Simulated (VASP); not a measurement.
The system is InTe.

```
Te In
1.0
     0.00000    3.08000    3.08000
     3.08000    0.00000    3.08000
     3.08000    3.08000    0.00000
Te In
1 1
Direct
  0.50000 0.50000 0.50000
  0.00000 0.00000 0.00000
```

| Property | Result |
| --- | --- |
| Program | VASP 6.6.1 |
| Task | relaxation of cell and atoms |
| Functional | HF |
| Potentials or basis | VASP PAW PBE potentials, release 64 (Te, In_d) |
| Cutoff | 600 eV |
| k mesh | 4 × 4 × 4 |
| Occupations | fermi-dirac, width 0.05 eV |
| Spin | no spin polarisation |

At the start: pressure 2.1 GPa; volume 29.22 Å³/atom.

Question: How do energy, volume and symmetry change on relaxing?

Answer: Over 3 steps the energy falls by 7.0 meV/atom and the volume is 30.34 Å³/atom (+3.8 %); space group Fm-3m (No. 225, to 0.05 Å).

Step by step:
| step | energy change (eV) | largest force (eV/Å) | pressure (GPa) | volume (Å³) |
| --- | --- | --- | --- | --- |
| 1 | 0.0000 | 0.0000 | 2.06 | 58.44 |
| 2 | -0.0115 | 0.0000 | -0.74 | 61.67 |
| 3 | -0.0139 | 0.0000 | 0.00 | 60.69 |

Final structure:
```
Te In
1.0
     0.00000    3.11902    3.11902
     3.11902    0.00000    3.11902
     3.11902    3.11902    0.00000
Te In
1 1
Direct
  0.50000 0.50000 0.50000
  0.00000 0.00000 0.00000
```

Caveat: the k mesh is coarse (spacing up to 0.44 Å⁻¹), so the values aren't converged, least of all with exact exchange; the PAW data sets were made with another functional, which shifts forces and pressure a little.

The HF cell relaxation behind this (2 atoms in its input) took 16 min (wall time) on one MPI rank of Intel Xeon Platinum 8488C (Sapphire Rapids). Command: `mpirun -np 1 vasp_std > vasp.out`. The host was shared with other jobs.
